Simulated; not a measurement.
SiS2: computed DOS

```cif
data_structure
_symmetry_space_group_name_H-M 'I-42d'
_symmetry_Int_Tables_number 122
_cell_length_a 5.4200
_cell_length_b 5.4200
_cell_length_c 8.7180
_cell_angle_alpha 90.000
_cell_angle_beta 90.000
_cell_angle_gamma 90.000
_cell_volume 256.10
loop_
_atom_site_label
_atom_site_type_symbol
_atom_site_symmetry_multiplicity
_atom_site_Wyckoff_symbol
_atom_site_fract_x
_atom_site_fract_y
_atom_site_fract_z
_atom_site_occupancy
Si1 Si 4 a 0.00000 0.00000 0.00000 1
S1 S 8 d 0.22720 0.25000 0.12500 1
```

The runs use the primitive cell with vectors (-2.710, 2.710, 4.359), (2.710, -2.710, 4.359), (2.710, 2.710, -4.359) Å, to which the k mesh refers.

The cell is COD entry 1528804, as deposited and not checked against the literature; nothing was relaxed.

Method: DFT, PBE, all-electron LAPW, scalar-relativistic.

Settings: a Γ-centred 5×5×6 k mesh, Fermi–Dirac smearing of 0.03 eV, basis error target 1 meV/atom, no spin polarisation; this mesh doesn't keep the crystal's whole symmetry, which leaves small spurious terms.

States per eV and cell, averaged over 0.6 eV, from -5.7 to 3.7 eV, with energies (bin centres) from the valence-band top; empty bins are left out. The partial columns, the largest 4 alone, are projections on Löwdin-orthogonalised atomic shells (those that the program's projection atoms carry: the occupied ones and, for some elements, an empty d or f shell; other empty shells have no column), summed over atoms of an element. Weights on diffuse s and p shells depend on that basis and aren't pure angular character.

| E (eV) | total | S 3p | Si 3p | S 3s | Si 3s |
| --- | --- | --- | --- | --- | --- |
| -5.5 | 1.05 | 0.54 | 0.21 | 0.14 | 0.15 |
| -4.9 | 1.32 | 0.78 | 0.46 | 0.04 | 0.01 |
| -4.3 | 4.68 | 2.94 | 1.46 | 0.16 | 0.05 |
| -3.7 | 1.03 | 0.67 | 0.26 | 0.06 | 0.02 |
| -3.1 | 4.16 | 3.00 | 0.68 | 0.33 | 0.06 |
| -2.5 | 3.36 | 2.59 | 0.46 | 0.21 | 0.04 |
| -1.9 | 5.39 | 4.33 | 0.59 | 0.30 | 0.05 |
| -1.3 | 3.20 | 2.79 | 0.20 | 0.12 | 0.02 |
| -0.7 | 5.88 | 5.45 | 0.15 | 0.11 | 0.02 |
| -0.1 | 4.34 | 4.10 | 0.08 | 0.04 | 0.01 |
| 2.9 | 0.01 | 0.00 | 0.00 | 0.00 | 0.00 |
| 3.5 | 2.65 | 0.76 | 0.82 | 0.16 | 0.43 |

**Question.** Which of the resolved shells contributes most in the top eV of the valence band?

**Answer.** S 3p, with 93 % of all states there; Si 3p follows with 2 %.

Time and hardware: the run behind this (6 atoms in its input) needed 46 s of wall time on 2 threads (processor not recorded). The program was a development build.
